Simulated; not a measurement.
**Equation of state of YTe**

```xyz
2
Lattice="0.0000 3.0803 3.0803 3.0803 0.0000 3.0803 3.0803 3.0803 0.0000" Properties=species:S:1:pos:R:3 pbc="T T T"
Y     0.0000    0.0000    0.0000
Te    3.0803    3.0803    3.0803
```

Structure from Materials Project entry mp-1708 (possibly hypothetical), not relaxed further.

Spin polarisation is left out, and whether a magnetic state lies lower isn't shown here.

Spin–orbit coupling is left out, though it moves levels of the heavy atoms by tenths of an eV or more.

Methods: DFT, PBEsol, all-electron LAPW, scalar-relativistic; DFT, PBEsol, PAW with the program's default frozen-core files, scalar-relativistic.

For LAPW: a Γ-centred 9×9×9 k mesh, Fermi–Dirac smearing of 0.08 eV, basis error target 1 meV/atom, no spin polarisation. PAW takes a cutoff of 420 eV at this cell (files made with PBE, cores remade for this functional). The runs share mesh, smearing and spin set-up. Plane-wave (PAW) pressures include the program's estimate of the Pulay term.

The cell above is scaled evenly, with fractional coordinates and shape held.

| V/V(cell) | V (Å³/atom) | P, LAPW (GPa) | P, PAW (GPa) |
| --- | --- | --- | --- |
| 0.9405 | 27.489 | 1.59 | 1.58 |
| 0.9700 | 28.351 | -0.59 | -0.60 |
| 1.0000 | 29.228 | -2.47 | -2.48 |
| 1.0300 | 30.105 | -4.06 | -4.07 |
| 1.0600 | 30.981 | -5.41 | -5.42 |

Q: What do Birch–Murnaghan fits to the pressures give?

A: LAPW: V0 = 28.10 Å³/atom, B0 = 69 GPa, B0′ = 4.4; PAW: V0 = 28.10 Å³/atom, B0 = 69 GPa, B0′ = 4.4.

PAW's V0 lies -0.02 % from the all-electron value and its B0 0.0 %. Symmetry fixes shape and coordinates here, so this is the relaxed modulus.

Time and hardware: 10 timed runs behind this (inputs of 2 atoms) needed 3 to 11 s of wall time each (median 5.2 s), on one thread of Intel Xeon 6975P-C (Granite Rapids). Launch command: `dft run input.yaml --threads 1 --pin off --max-ram 2048MiB --backend cpu --events-out ev --progress --plain --runs-dir out`. The hosts were shared, so the times are rough. The program was a development build.
